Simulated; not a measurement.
I:

```
I
1.0
    -1.61746    1.61746    4.26481
     1.61746   -1.61746    4.26481
     1.61746    1.61746   -4.26481
I
1
Direct
  0.00000 0.00000 0.00000
```

* Program: an electronic-structure code
* Task: relaxation of cell and atoms
* Functional: PBE
* Dispersion: D3(BJ)-ATM
* Potentials or basis: built-in PAW
* Cutoff: 420 eV (not typed: the program's choice for these potentials)
* k mesh: 11 × 11 × 11
* Occupations: fermi-dirac, width 0.05 eV
* Spin: no spin polarisation

At the start: volume 44.63 Å³/atom.

Question: Where does the relaxation end?

Answer: It ends after 6 steps and the volume is 37.86 Å³/atom (-15.2 %); space group I4/mmm (No. 139, to 0.05 Å).

Step by step:
| step | energy change (eV) | largest force (eV/Å) | volume (Å³) |
| --- | --- | --- | --- |
| 1 | 0.0000 | 0.0000 | 44.63 |
| 2 | -0.0100 | 0.0000 | 42.86 |
| 3 | -0.0240 | 0.0000 | 40.35 |
| 4 | -0.0325 | 0.0000 | 38.26 |
| 5 | -0.0331 | 0.0000 | 37.86 |
| 6 | -0.0326 | 0.0000 | 37.86 |

Final structure:
```
CELL_PARAMETERS angstrom
-1.60174 1.60174 3.68882
1.60174 -1.60174 3.68882
1.60174 1.60174 -3.68882
ATOMIC_POSITIONS crystal
I 0.00000 0.00000 0.00000
```

Caveat: the volume moved by over 15 %; the plane-wave basis is chosen anew once the cell has moved, so the energies of steps on either side of that aren't comparable; an odd number of electrons without spin polarisation forces a metal; a magnetic or distorted state may lie lower; pairwise dispersion overbinds metals, which lowers pressure and volume.

Time and hardware: the run behind this took 14 s of wall time on 2 threads of Arm Neoverse V1, with a peak memory of 0.37 GiB. Command: `dft run input.yaml --threads 2 --pin off --max-ram 5632MiB --backend cpu --events-out ev --progress --plain --runs-dir out`. The host was shared, and the program was a development build.
